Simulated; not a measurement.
Input file:

```yaml
crystal:
  lattice:
    - [3.242189, 0.0, 0.0]
    - [0.0, 4.138216, 0.0]
    - [-1.510362, 0.0, 5.298499]
  atoms:
    - { symbol: Zr, position: [0.352598, 0.75, 0.193675] }
    - { symbol: Zr, position: [0.647402, 0.25, 0.806325] }
    - { symbol: Cu, position: [0.059217, 0.75, 0.637697] }
    - { symbol: Cu, position: [0.940783, 0.25, 0.362303] }
basis:
  ecutwfc: 420
kpoints:
  mp_grid: { grid: [6, 4, 4] }
hamiltonian:
  xc: pbe
scf:
  occupations: { method: gaussian, width: 0.1 }
output:
  forces: true
  stress: true
  eigenvalues: true
```

It can be run as
```bash
dft run input.yaml --threads 1 --pin off --backend cpu --events-out ev --progress --plain --runs-dir out  # memory cap (--max-ram) not shown
```

Method: DFT PBE, scalar-relativistic, plane waves, PAW.

Part of what the program printed, abridged:

```
Pseudopotentials: kind: paw
Pseudopotential: Zr, paw, valence charge 12, recommended cutoff 420 eV (normal)
Pseudopotential: Cu, paw, valence charge 19, recommended cutoff 420 eV (normal)
Functional definition: PBE
Crystal: 4 atoms, lattice volume = 71.089 Å³
Basis set: ecut = 420 eV, 1389 PW (Γ), exchange–correlation on 48×60×80 points (8 copies of the dense FFT grid, shifted against one another)
Bands: 38, of which v1, the nominal top of the filled ones, is band 31 counted from 1 (30 counted from 0)
Symmetry: 4 space group operations
Space group: P21/m (ITA 11), of the structure as read, at distance tolerance 4.1e-5 Å
k-points: 42 of 96
Initial density: superposition of atomic densities (neutral atoms: chi_scale 0, normalization atom), corrected by the library's trained network
Initial wavefunctions: pseudopotential atomic-orbital guess
Functional: x = pbe(κ = 0.804, μ = 0.21951497), c = pbe(β = 0.06672455)
SCF iter   1: F=—  HF=-21618.602046 eV  |F-HF|=—  |Δ(HF+E_count)|=         —  Δρ=3.64e-3  dr2=7.95e-3  ethr=1.77e-3  ⟨swp⟩=4.5  Hψ=5031  notcnv=0
SCF iter   2: F=—  HF=-21618.602145 eV  |F-HF|=—  |Δ(HF+E_count)|=   9.94e-5  Δρ=2.12e-3  dr2=2.61e-3  ethr=1.28e-5  ⟨swp⟩=2.1  Hψ=2848  notcnv=0
SCF iter   3: F=—  HF=-21618.602240 eV  |F-HF|=—  |Δ(HF+E_count)|=   9.50e-5  Δρ=5.32e-4  dr2=1.66e-4  ethr=4.22e-6  ⟨swp⟩=2.0  Hψ=2202  notcnv=0
SCF iter   4: F=—  HF=-21618.602229 eV  |F-HF|=—  |Δ(HF+E_count)|=   1.15e-5  Δρ=2.62e-4  dr2=3.13e-5  ethr=2.67e-7  ⟨swp⟩=2.0  Hψ=2131  notcnv=0
SCF iter   5: F=—  HF=-21618.602222 eV  |F-HF|=—  |Δ(HF+E_count)|=   6.73e-6  Δρ=3.76e-5  dr2=1.05e-6  ethr=5.04e-8  ⟨swp⟩=2.5  Hψ=2126  notcnv=0
SCF iter   6: F=—  HF=-21618.602223 eV  |F-HF|=—  |Δ(HF+E_count)|=   2.76e-7  Δρ=1.61e-5  dr2=1.72e-7  ethr=1.70e-9  ⟨swp⟩=2.4  Hψ=2191  notcnv=0
SCF iter   7: F=-21618.602223 eV  HF=-21618.602223 eV  |F-HF|=8.28e-9  |Δ(HF+E_count)|=   8.21e-9  Δρ=3.22e-6  dr2=7.94e-9  ethr=1.61e-10  ⟨swp⟩=6.8  Hψ=5688  notcnv=0
SCF 1 converged in 7 iterations: F = -21618.602223 eV  dr2 = 7.94e-9
SCF converged after 7 iterations
Free energy (F): -21618.602223 eV
Harris-Foulkes:  -21618.602223 eV  (|F-HF|=8.28e-9)
Internal energy: -21618.575195 eV  (E = F + TS)
E sigma→0 (E₀):  -21618.588709 eV
Entropy (-TS):   -0.027027 eV (-6.757 meV/atom)
Fermi energy:    14.701591 eV
--- Per-component energies (eV) ---
  E_band       = -993.712700
  E_kinetic    = 1263.600538
  E_local      = -11423.996905  (includes V_loc(G=0)·N_el)
  E_nonlocal   = 925.709573
  E_hartree    = 4949.480435
  E_xc         = -503.230885
  E_vxc        = -613.998019  (∫ρ·V_xc dr)
  E_paw        = -9222.460592  (= ΣΔE_a)
  E_vpaw       = -1043.994512  (= ΣTr[D̂ρ^β])
  E_aug_tail   = 0.000588  (compensation charges beyond the density's cutoff)
  E_ewald      = -7607.677946
  E_smearing   = -0.027027  (= −TS)
--- Forces (eV/Å), atoms counted from 1 ---
  atom   1  Zr    -0.01856665     0.00000000    -0.05198852
  atom   2  Zr     0.01856665     0.00000000     0.05198852
  atom   3  Cu     0.09870585     0.00000000     0.09376847
  atom   4  Cu    -0.09870585     0.00000000    -0.09376847
--- Stress (GPa, compression-positive) ---
       -0.616893       0.000000       0.236821
        0.000000      -1.236271       0.000000
        0.236821       0.000000      -0.827308
  P = ⅓ Tr σ = -0.8935 GPa (-8.935 kbar)
--- Band table (eV; the first three rows and the last of 42) ---
  k-point 0: bands = ["-98.4056", "-98.4005", "-55.8061", "-55.7667", "-55.7534", "-55.7372", "-55.7353", "-55.7305", "-34.1758", "-34.1138", "-12.3257", "-12.3096", "-12.0681", "-12.0440", "-11.9765", "-11.8758", "7.4698", "10.3689", "10.6941", "10.7194", "10.7726", "11.1397", "11.5196", "11.6527", "11.7072", "11.7566", "11.8066", "11.8182", "13.8465", "14.0164", "14.4678", "15.3279", "16.9344", "17.0150", "17.1199", "17.3716", "17.8758", "18.1931"]
  k-point 1: bands = ["-98.4056", "-98.4005", "-55.8061", "-55.7667", "-55.7534", "-55.7372", "-55.7353", "-55.7305", "-34.1733", "-34.1161", "-12.3002", "-12.2997", "-12.0781", "-12.0758", "-11.9791", "-11.8728", "7.8544", "10.3738", "10.5229", "10.6267", "10.8385", "11.1204", "11.4752", "11.4984", "11.7244", "11.7266", "11.7779", "11.8216", "13.5874", "14.0371", "14.5275", "15.3840", "15.8997", "16.8019", "17.3251", "17.3870", "17.8445", "18.6078"]
  k-point 2: bands = ["-98.4056", "-98.4005", "-55.8060", "-55.7667", "-55.7534", "-55.7372", "-55.7353", "-55.7305", "-34.1707", "-34.1187", "-12.2898", "-12.2632", "-12.1180", "-12.0890", "-11.9816", "-11.8700", "8.5075", "9.6886", "10.5139", "10.7332", "10.9087", "11.1022", "11.3789", "11.4338", "11.6973", "11.7344", "11.7448", "11.8256", "13.4397", "14.0500", "14.6270", "15.3115", "15.3757", "16.7840", "16.8789", "17.4042", "18.5092", "18.6091"]
  k-point 41: bands = ["-98.4030", "-98.4030", "-55.7916", "-55.7916", "-55.7396", "-55.7396", "-55.7355", "-55.7355", "-34.1024", "-34.1024", "-12.4366", "-12.4366", "-12.1608", "-12.1608", "-12.0926", "-12.0926", "10.2859", "10.2859", "10.7220", "10.7220", "11.2453", "11.2453", "11.5564", "11.5564", "11.9752", "11.9752", "12.3685", "12.3685", "13.7936", "13.7936", "14.3525", "14.3525", "14.9704", "14.9704", "17.7127", "17.7127", "19.0357", "19.0357"]
```

The run converged.

The k mesh is coarse.